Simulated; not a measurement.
# GaP under changes of volume

One of the cells (20.236 Å³/atom); the others are scaled copies at fixed shape and fractional positions:

```
CELL_PARAMETERS angstrom
3.84172 0.00000 0.00000
-1.92086 3.32703 0.00000
0.00000 0.00000 6.33293
ATOMIC_POSITIONS crystal
Ga 0.33333 0.66667 0.00005
Ga 0.66667 0.33333 0.50005
P 0.33333 0.66667 0.37395
P 0.66667 0.33333 0.87395
```

Measurements of this composition are mostly on another form, of space group No. 216.

```yaml
Program: an electronic-structure code
Functional: BLYP
Potentials_or_basis: built-in PAW
Cutoff: "420 eV (not typed: the program's choice for these potentials)"
k_mesh: 8 × 8 × 4
Occupations: fermi-dirac, width 0.05 eV
Spin: no spin polarisation
```

```csv
volume (Å³/atom),energy over the lowest point (meV/atom),pressure (GPa),gap on the mesh (eV),largest force (eV/Å)
19.022,99.82,12.8,1.55,0.033
19.427,?,?,?,?
19.831,47.04,8.2,1.43,0.017
20.236,28.72,6.3,1.38,0.010
20.641,15.07,4.5,1.33,0.003
21.046,5.64,3.0,1.28,0.003
21.450,0.00,1.5,1.22,0.008
```

Task: What does the run at 19.427 Å³/atom give?

Result: Energy over the lowest point 70.55 meV/atom; pressure 10.4 GPa; gap on the mesh 1.49 eV; largest force 0.025 eV/Å.

Worked out: A Birch-Murnaghan fit of order 3 (a polynomial in V^(-2/3)) to the other rows has its minimum at 21.94 Å³/atom, just outside them, with B0 = V·E''(V) = 64 GPa and B' = 4.7 at fixed shape and positions, which overstates the stiffness. It gives 70.51 meV/atom at 19.427 Å³/atom, against the run's 70.55, and -dE/dV = 10.4 GPa, against 10.4. A straight line through the other rows of the gap, of slope -2.7 eV per unit of ln V (its deformation potential), gives 1.49 eV, against the run's 1.49.

Energies are extrapolated to zero smearing.

Caveats: the PAW data sets come from PBE, with cores solved anew for the run's functional, which leaves a small shift of forces and pressure.

A mesh can miss the band edges. Spin-orbit coupling on Ga is left out.

Time and hardware: 7 timed runs behind this (BLYP single point; inputs of 4 atoms) took 0.81 to 1.1 s of wall time each (median 0.85 s), on 2 threads of AMD EPYC 9B45 (Zen 5). Launch command: `dft run input.yaml --threads 2 --pin off --max-ram 5120MiB --backend cpu --events-out ev --progress --plain --runs-dir out`. The hosts were shared with other jobs. The program was a development build.
